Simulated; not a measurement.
Theory: DFT PBE, scalar-relativistic, plane waves, PAW.

Settings: cutoff 420 eV, Γ-centred mesh 6×6×6 on the computed 2-atom cell, Gaussian smearing of 0.02 eV; no spin polarisation.

```xyz
2
Lattice="-0.0695 3.1139 3.0382 3.1699 -0.0528 3.0215 3.2979 3.2252 -0.1808" Properties=species:S:1:pos:R:3 pbc="T T T"
K     0.0643    0.0463   -0.1262
Br    3.1348    3.0969    3.0656
```

Is this geometry at equilibrium? Which atom feels the largest force?

It isn't. Atom 1 (K) feels (-0.18, -0.18, 0.78) eV/Å, 0.817 eV/Å in size, and symmetry-related atoms feel the same size.

Give all forces and the stress.

```json
{"atom": "K1", "Fx": "-0.177", "Fy": "-0.184", "Fz": "0.777"}
{"atom": "Br2", "Fx": "0.177", "Fy": "0.184", "Fz": "-0.777"}
```
Stress (GPa, compression positive):
```
 1.98 -0.21  0.50
-0.21  2.80  0.42
 0.50  0.42  6.52
```

Time and hardware: the PBE single point behind this (2 atoms in its input) took 3.3 s of wall time on one thread (processor not recorded). The program was a development build.
